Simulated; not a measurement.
CuO:

```
Cu O
1.0
     0.00000    2.11656    2.11656
     2.11656    0.00000    2.11656
     2.11656    2.11656    0.00000
Cu O
1 1
Direct
  0.02950 0.02810 0.90803
  0.47050 0.47190 0.59197
```

The cell comes from a database or a generator and needn't be the stable form of this composition.

```yaml
Program: an electronic-structure code
Task: relaxation of cell and atoms
Functional: PBEsol
Potentials_or_basis: all-electron LAPW, scalar-relativistic
Basis_error_allowed: 0.002 eV/atom
k_mesh: 9 × 9 × 9
Occupations: fermi-dirac, width 0.05 eV
Spin: no spin polarisation
```

At the start: volume 9.48 Å³/atom.

Q: Where does the relaxation end?

A: Over 8 steps the energy falls by 196.7 meV/atom and the volume is 9.09 Å³/atom (-4.1 %); space group Fm-3m (No. 225, to 0.05 Å).

The path:
```csv
step,energy change (eV),largest force (eV/Å),volume (Å³)
1,0.0000,0.8227,18.96
2,-0.0322,0.7993,19.19
3,-0.1468,0.8967,19.39
4,-0.3482,0.0887,18.33
5,-0.3862,0.0019,18.17
6,-0.3933,0.0016,18.19
7,-0.3933,0.0001,18.18
8,-0.3933,0.0001,18.18
```

Final structure:
```xyz
2
Lattice="0.0001 2.0870 2.0869 2.0869 0.0001 2.0869 2.0870 2.0871 0.0000" Properties=species:S:1:pos:R:3 pbc="T T T"
Cu    2.0870    2.0871    0.0000
O     2.0870    2.0871    2.0869
```

Caveat: the k mesh is thin for a metal, which can move the energy by tens of meV per atom; the run has no spin polarisation.

The PBEsol cell relaxation behind this (2 atoms in its input) needed 6.4 min of wall time on one thread of Arm Neoverse V2, with a peak memory of 0.75 GiB. The command was `dft run input.yaml --threads 1 --pin off --max-ram 3072MiB --backend cpu --events-out ev --progress --plain --runs-dir out`. The host was shared, so the time is rough. The program was a development build.
